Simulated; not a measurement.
## A crystal of composition HgBr2 at more than one level of theory

Plane-wave PAW calculations, scalar-relativistic unless spin-orbit coupling is named; Γ-centred meshes, relaxations with the symmetry kept. Pressure is positive in compression. No spin polarisation at the first level.

Plane waves to 420 eV, a k mesh through Γ of 6×6×2 on the computed 6-atom cell and Gaussian smearing (0.02 eV); no spin polarisation.

Structure relaxed with PBE+D3(BJ):

```cif
data_structure
_symmetry_space_group_name_H-M 'Cmc2_1'
_symmetry_Int_Tables_number 36
_cell_length_a 4.4962
_cell_length_b 6.9199
_cell_length_c 12.4744
_cell_angle_alpha 90.000
_cell_angle_beta 90.000
_cell_angle_gamma 90.000
_cell_volume 388.12
loop_
_atom_site_label
_atom_site_type_symbol
_atom_site_symmetry_multiplicity
_atom_site_Wyckoff_symbol
_atom_site_fract_x
_atom_site_fract_y
_atom_site_fract_z
_atom_site_occupancy
Hg1 Hg 4 a 0.50000 0.33828 0.50413 1
Br1 Br 4 a 0.50000 0.61042 0.63660 1
Br2 Br 4 a 0.50000 0.93356 0.87127 1
```

Task: What changes with PBEsol (relaxed anew)?

Result:
```
     level cell cutoff (eV) k mesh primitive cell V (Å³/atom) P (GPa; residual where relaxed) gap on mesh (eV)
PBE+D3(BJ) relaxed          420   6×6×2  a = 4.13 Å, b = 4.13 Å, c = 12.47 Å, α = 90.00°, β = 90.00°, γ = 113.97°         32.3                            -0.01              2.18
    PBEsol relaxed          420   6×6×2  a = 4.09 Å, b = 4.09 Å, c = 12.65 Å, α = 90.00°, β = 90.00°, γ = 112.80°         32.5                             0.00              2.23
```

Spin-orbit coupling is left out.

Cost: 2 runs of about 5.4 core-minutes in all, on Arm Neoverse N1 (shared hosts).